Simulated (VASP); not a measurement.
Rb2NaYF6: single point with BEEF-vdW

Rb2NaYF6:

```
Y Rb Na F
1.0
     0.00000    4.44750    4.44750
     4.44750    0.00000    4.44750
     4.44750    4.44750    0.00000
Y Rb Na F
1 2 1 6
Direct
  0.00000 0.00000 0.00000
  0.75000 0.75000 0.75000
  0.25000 0.25000 0.25000
  0.50000 0.50000 0.50000
  0.75600 0.75600 0.24400
  0.24400 0.24400 0.75600
  0.75600 0.24400 0.75600
  0.24400 0.75600 0.75600
  0.24400 0.75600 0.24400
  0.75600 0.24400 0.24400
```

```
Program                : VASP 6.6.1
Task                   : single point
Functional             : BEEF-vdW
Potentials or basis    : VASP PAW PBE potentials, release 64 (Y_sv, Rb_sv, Na_pv, F)
Cutoff                 : 520 eV
k mesh                 : 5 × 5 × 5
Occupations            : methfessel-paxton 2, width 0.02 eV
Spin                   : no spin polarisation
Further INCAR settings : ALGO = Normal; EDIFF = 1e-06; NBANDS = 51
```

The pressure is 2.7 GPa and the largest force is 0.066 eV/Å. The band gap on the k mesh is 7.02 eV, direct.

Forces in eV/Å, atoms in the order of the input:
```
Y    0.000  0.000  0.000
Rb   0.000  0.000  0.000
Rb   0.000  0.000  0.000
Na   0.000  0.000  0.000
F    0.000  0.000 -0.066
F    0.000  0.000  0.066
F    0.000 -0.066  0.000
F   -0.066  0.000  0.000
F    0.000  0.066  0.000
F    0.066  0.000  0.000
```

Levels at points of the mesh, in eV from the valence-band top:
| k point | band 37 | band 38 | band 39 | band 40 | band 41 | band 42 |
| --- | --- | --- | --- | --- | --- | --- |
| (0.00, 0.00, 0.00) | 0.00 | 0.00 | 0.00 | 7.02 | 8.50 | 8.50 |

Run time: 3 min on 1 thread of AMD EPYC 9R45 (Zen 5), with other jobs on the host, peak memory 0.87 GiB.

Caveat: the PAW data sets were made with another functional, which shifts forces and pressure a little; an odd mesh through Γ misses points on the zone boundary, where band edges often lie.
